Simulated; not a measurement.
## ScH$_{2}$: computed DOS

```cif
data_structure
_symmetry_space_group_name_H-M 'Fm-3m'
_symmetry_Int_Tables_number 225
_cell_length_a 4.7832
_cell_length_b 4.7832
_cell_length_c 4.7832
_cell_angle_alpha 90.000
_cell_angle_beta 90.000
_cell_angle_gamma 90.000
_cell_volume 109.43
loop_
_atom_site_label
_atom_site_type_symbol
_atom_site_symmetry_multiplicity
_atom_site_Wyckoff_symbol
_atom_site_fract_x
_atom_site_fract_y
_atom_site_fract_z
_atom_site_occupancy
Sc1 Sc 4 a 0.00000 0.00000 0.00000 1
H1 H 8 c 0.25000 0.75000 0.75000 1
```

The runs use the primitive cell with vectors (0.000, 2.392, 2.392), (2.392, 0.000, 2.392), (2.392, 2.392, 0.000) Å, to which the k mesh refers.

Symmetry: Fm-3m, No. 225, cubic system. Conventional cell: a = 4.783 Å, b = 4.783 Å, c = 4.783 Å, α = 90.00°, β = 90.00°, γ = 90.00°. Sc (site symmetry m-3m) has 8 H at 2.07 Å as nearest neighbours. H (site symmetry -43m) is surrounded by 4 Sc at 2.07 Å.

The cell is COD entry 9009038, as deposited and not checked against the literature; nothing was relaxed.

Spin polarisation is left out, and whether a magnetic state lies lower isn't shown here.

The calculation used DFT, PBE, all-electron LAPW, scalar-relativistic.

Sampling and basis: a Γ-centred 10×10×10 k mesh, Fermi–Dirac smearing of 0.01 eV, basis error target 1 meV/atom, no spin polarisation.

States per eV and cell, averaged over 0.6 eV, from -8.8 to 1.8 eV, with energies (bin centres) from the Fermi level; empty bins are left out. The partial columns, the largest 3 alone, are projections on Löwdin-orthogonalised atomic shells (those that the program's projection atoms carry: the occupied ones and, for some elements, an empty d or f shell; other empty shells have no column), summed over atoms of an element. Weights on diffuse s and p shells depend on that basis and aren't pure angular character.

| E (eV) | total | Sc 3d | H 1s | Sc 4s |
| --- | --- | --- | --- | --- |
| -8.6 | 0.10 | 0.00 | 0.04 | 0.05 |
| -8.0 | 0.19 | 0.00 | 0.10 | 0.08 |
| -7.4 | 0.29 | 0.01 | 0.15 | 0.10 |
| -6.8 | 0.42 | 0.04 | 0.24 | 0.12 |
| -6.2 | 0.70 | 0.14 | 0.41 | 0.13 |
| -5.6 | 0.82 | 0.20 | 0.50 | 0.09 |
| -5.0 | 1.01 | 0.31 | 0.63 | 0.03 |
| -4.4 | 2.14 | 0.66 | 1.42 | 0.00 |
| -3.8 | 0.53 | 0.22 | 0.30 | 0.00 |
| -3.2 | 0.25 | 0.11 | 0.13 | 0.00 |
| -2.6 | 0.13 | 0.06 | 0.07 | 0.00 |
| -2.0 | 0.07 | 0.03 | 0.04 | 0.00 |
| -1.4 | 0.33 | 0.27 | 0.02 | 0.02 |
| -0.8 | 0.78 | 0.71 | 0.02 | 0.02 |
| -0.2 | 0.77 | 0.70 | 0.01 | 0.01 |
| 0.4 | 0.75 | 0.70 | 0.01 | 0.01 |
| 1.0 | 1.32 | 1.28 | 0.00 | 0.01 |
| 1.6 | 1.61 | 1.56 | 0.01 | 0.01 |

Q: Which of the resolved shells contributes most within 0.3 eV of the Fermi level?

A: Sc 3d, with 92 % of all states there; Sc 4s follows with 1 %.

Q: Where is the centre of the filled Sc 3d states between -14 eV and the top of the filled states?

A: -2.69 eV from the Fermi level.

Time and hardware: the run behind this (3 atoms in its input) took 4.3 s of wall time on one thread (processor not recorded). The program was a development build.
